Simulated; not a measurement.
**From the elastic tensor of HgTe to moduli and sound speeds**

Method: DFT PBEsol, scalar-relativistic, plane waves, PAW. Settings: 420 eV plane-wave cutoff, Γ-centred 12×12×4 mesh, fixed occupations. No spin polarisation.

Symmetry: P3_121, No. 152, trigonal system. Conventional cell: a = 4.513 Å, b = 4.513 Å, c = 10.155 Å, α = 90.00°, β = 90.00°, γ = 120.00°. Hg (site symmetry 2) has 4 Te at 2.74 to 3.09 Å as nearest neighbours. Te (site symmetry 2) is surrounded by 4 Hg at 2.74 to 3.09 Å.

Spin–orbit coupling is left out, which can shift energies with elements as heavy as these.

Relaxed-ion constants (GPa, on the Cartesian axes of the calculation):
C11 = 47.9, C12 = 16.1, C13 = 25.5, C14 = 7.0, C22 = 47.9, C23 = 25.5, C24 = -7.0, C33 = 56.1, C44 = 18.5, C55 = 18.5, C56 = 7.0, C66 = 15.9 GPa; the others vanish.

Density 9.128 g/cm³; 6 atoms in 179.10 Å³.

The values that follow are for a polycrystal of randomly turned grains, by Hill's mean where one number stands.

With S = C⁻¹: B_V = (C11+C22+C33+2(C12+C13+C23))/9, G_V = (C11+C22+C33−C12−C13−C23+3(C44+C55+C66))/15, 1/B_R = S11+S22+S33+2(S12+S13+S23), 15/G_R = 4(S11+S22+S33−S12−S13−S23)+3(S44+S55+S66); Hill is their mean. Then v_l = √((B+4G/3)/ρ), v_t = √(G/ρ), v_m = [(2/v_t³+1/v_l³)/3]^(−1/3) and Θ = (ħ/k_B)·v_m·(6π²n/V)^(1/3) for n atoms in the volume V; E = 9BG/(3B+G), ν = (3B−2G)/(2(3B+G)) and A^U = 5G_V/G_R + B_V/B_R − 6.

| Property | Result |
| --- | --- |
| Bulk modulus, Voigt / Reuss / Hill | 31.8 / 30.8 / 31.3 GPa |
| Shear modulus, Voigt / Reuss / Hill | 16.2 / 13.8 / 15.0 GPa |
| Young's modulus | 39 GPa |
| Poisson ratio | 0.293 |
| Pugh ratio B/G | 2.09 |
| Universal anisotropy index | 0.93 |
| Longitudinal and transverse sound speeds | 2371 and 1282 m/s |
| Debye temperature from the mean sound speed | 137 K |

This form isn't the usual stable structure of the compound.

Run time: a run of the PBEsol elastic-constant calculation behind this (6 atoms in its input) took 22 min on 4 threads of Intel Xeon Platinum 8375C (Ice Lake), with a peak memory of 2.8 GiB. Command: `dft run input.yaml --threads 4 --pin off --max-ram 12288MiB --backend cpu --events-out ev --progress --plain --runs-dir out`. The host was shared, so the time is rough. The program was a development build.
